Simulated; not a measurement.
NbC (Niobocarbide): equation of state with HF

Crystal: NbC (Niobocarbide).

```xyz
2
Lattice="0.0000 2.2346 2.2346 2.2346 0.0000 2.2346 2.2346 2.2346 0.0000" Properties=species:S:1:pos:R:3 pbc="T T T"
Nb    0.0000    0.0000    0.0000
C     2.2346    2.2346    2.2346
```

```yaml
Program: an electronic-structure code
Task: equation of state
Functional: HF
Potentials_or_basis: built-in PAW
Cutoff: 420 eV
Density_cutoff: 1680 eV
k_mesh: 5 × 5 × 5
Occupations: fermi-dirac, width 0.05 eV
Spin: no spin polarisation
```

The equilibrium volume is 11.31 Å³/atom. The bulk modulus is 345 GPa and the pressure derivative of the bulk modulus is 3.9.

Energy against volume, from the lowest point:
| volume (Å³/atom) | energy (meV/atom) |
| --- | --- |
| 10.488 | 72.79 |
| 10.711 | 37.18 |
| 10.934 | 13.94 |
| 11.158 | 1.94 |
| 11.381 | 0.00 |
| 11.604 | 7.29 |
| 11.827 | 22.99 |

All runs of the series together: 78 s on 2 threads of AMD EPYC 7B13 (Zen 3), with other jobs on the host.

Caveat: the k mesh is coarse (spacing up to 0.49 Å⁻¹), so the values aren't converged, least of all with exact exchange; the potentials were made for another functional, which shifts forces and pressure. Zero-point motion and thermal expansion aren't in these numbers.
